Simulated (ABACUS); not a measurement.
GaAgS2:

```
CELL_PARAMETERS angstrom
-2.87700 2.87700 5.14750
2.87700 -2.87700 5.14750
2.87700 2.87700 -5.14750
ATOMIC_POSITIONS crystal
Ag 0.75000 0.25000 0.50000
Ag 0.00000 0.00000 0.00000
Ga 0.25000 0.75000 0.50000
Ga 0.50000 0.50000 0.00000
S 0.17900 0.62500 0.05400
S 0.87500 0.82100 0.44600
S 0.57100 0.12500 0.94600
S 0.37500 0.42900 0.55400
```

| Property | Result |
| --- | --- |
| Program | ABACUS 3.10.1 |
| Task | single point |
| Functional | PBE |
| Potentials or basis | PseudoDojo NC SR 0.4.1 PBE standard |
| Cutoff | 1116 eV |
| Density cutoff | 4463 eV |
| Basis | plane waves |
| k mesh | 7 × 7 × 7 |
| Occupations | fermi-dirac, width 0.05 eV |
| Spin | no spin polarisation |

On this cell: pressure 4.1 GPa; largest force 1.081 eV/Å; band gap on the k mesh 1.39 eV, direct.

The same run follows on a disturbed copy (atoms moved at random, drawn with an rms of 0.05 Å):

```
Ag Ga S
1.0
    -2.87700    2.87700    5.14750
     2.87700   -2.87700    5.14750
     2.87700    2.87700   -5.14750
Ag Ga S
2 2 4
Direct
  0.75062 0.25622 0.49847
  0.99715 0.99725 0.99184
  0.24358 0.74575 0.49349
  0.51478 0.50363 0.01678
  0.17262 0.62199 0.05368
  0.87504 0.81929 0.44583
  0.56660 0.12014 0.94494
  0.37905 0.42457 0.56602
```

**Question.** What does the disturbed cell give?

**Answer.** The energy moves by +12.9 meV/atom; pressure 4.3 GPa; largest force 1.663 eV/Å; band gap on the k mesh 1.40 eV, direct.

Forces on the atoms (eV/Å):
```
Ag   0.014 -0.001 -0.097
Ag   0.106  0.090 -0.072
Ga  -0.210  0.674 -0.278
Ga  -0.019 -0.688 -0.844
S   -0.517 -0.786  0.536
S    1.626  0.274  0.214
S   -0.013  1.138  0.054
S   -0.989 -0.702  0.489
```

Stress tensor (GPa, compression positive):
```
 4.24  1.41 -0.17
 1.41  4.37  0.40
-0.17  0.40  4.35
```

Caveats: forces of over 1 eV/Å show positions far from the minimum, so gaps and moduli don't describe the material at rest (some runs).

Of two timed runs behind this (PBE single point; inputs of 8 atoms), the shorter took 1.8 min of wall time and the longer 8.1 min, on 4 MPI ranks of AMD EPYC 9R45 (Zen 5). Launch command: `OMP_NUM_THREADS=1 mpirun -np 4 abacus > log`. The hosts were shared with other jobs.
